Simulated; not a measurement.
The system is Ta2O5.

```
CELL_PARAMETERS angstrom
3.67700 0.00000 0.00000
0.00000 3.89700 0.00000
0.00000 0.00000 6.21700
ATOMIC_POSITIONS crystal
Ta 0.00000 0.00000 0.00000
Ta 0.50000 0.00000 0.50000
O 0.00000 0.50000 0.00000
O 0.50000 0.00000 0.00000
O 0.50000 0.50000 0.50000
O 0.00000 0.00000 0.68100
O 0.00000 0.00000 0.31900
```

* Program: an electronic-structure code
* Task: relaxation of cell and atoms
* Functional: PBEsol
* Potentials or basis: built-in PAW
* Cutoff: 420 eV (not typed: the program's choice for these potentials)
* k mesh: 7 × 7 × 5
* Occupations: fermi-dirac, width 0.05 eV
* Spin: no spin polarisation
* Hubbard terms: Ta d U = 6.2 eV

At the start: volume 12.73 Å³/atom.

Task: Where does the relaxation end?

Result: It ends after 10 steps and the volume is 13.21 Å³/atom (+3.8 %); space group Pmmm (No. 47, to 0.05 Å).

The path:
| step | energy change (eV) | largest force (eV/Å) | volume (Å³) |
| --- | --- | --- | --- |
| 1 | 0.0000 | 0.9308 | 89.09 |
| 2 | -0.1694 | 0.5494 | 92.37 |
| 3 | -0.1801 | 0.0118 | 92.21 |
| 4 | -0.1809 | 0.0038 | 92.22 |
| 5 | -0.1808 | 0.0003 | 92.25 |
| 6 | -0.2025 | 0.0004 | 92.25 |
| 7 | -0.2021 | 0.0016 | 92.48 |
| 8 | -0.2031 | 0.0015 | 92.48 |
| 9 | -0.2031 | 0.0000 | 92.49 |
| 10 | -0.2031 | 0.0000 | 92.49 |

Final structure:
```cif
data_structure
_symmetry_space_group_name_H-M 'P 1'
_symmetry_Int_Tables_number 1
_cell_length_a 3.6839
_cell_length_b 3.8676
_cell_length_c 6.4917
_cell_angle_alpha 90.000
_cell_angle_beta 90.000
_cell_angle_gamma 90.000
_cell_volume 92.49
loop_
_atom_site_label
_atom_site_type_symbol
_atom_site_fract_x
_atom_site_fract_y
_atom_site_fract_z
_atom_site_occupancy
Ta1 Ta 0.00000 0.00000 0.00000 1
Ta2 Ta 0.50000 0.00000 0.50000 1
O1 O 0.00000 0.50000 0.00000 1
O2 O 0.50000 0.00000 0.00000 1
O3 O 0.50000 0.50000 0.50000 1
O4 O 0.00000 0.00000 0.67932 1
O5 O 0.00000 0.00000 0.32068 1
```

Caveat: the plane-wave basis is chosen anew once the cell has moved, so the energies of steps on either side of that aren't comparable; the pressure holds a Pulay correction of +0.7 GPa for the finite cutoff; the PAW data sets come from PBE, with cores solved anew for the run's functional, which leaves a small shift of forces and pressure.

Cost: the PBEsol+U cell relaxation behind this (7 atoms in its input) needed 24 s (wall time) on 4 threads of Arm Neoverse V2, with a peak memory of 0.55 GiB. Launch command: `dft run input.yaml --threads 4 --pin off --max-ram 11264MiB --backend cpu --events-out ev --progress --plain --runs-dir out`. The host was shared, so the time is rough. The program was a development build.
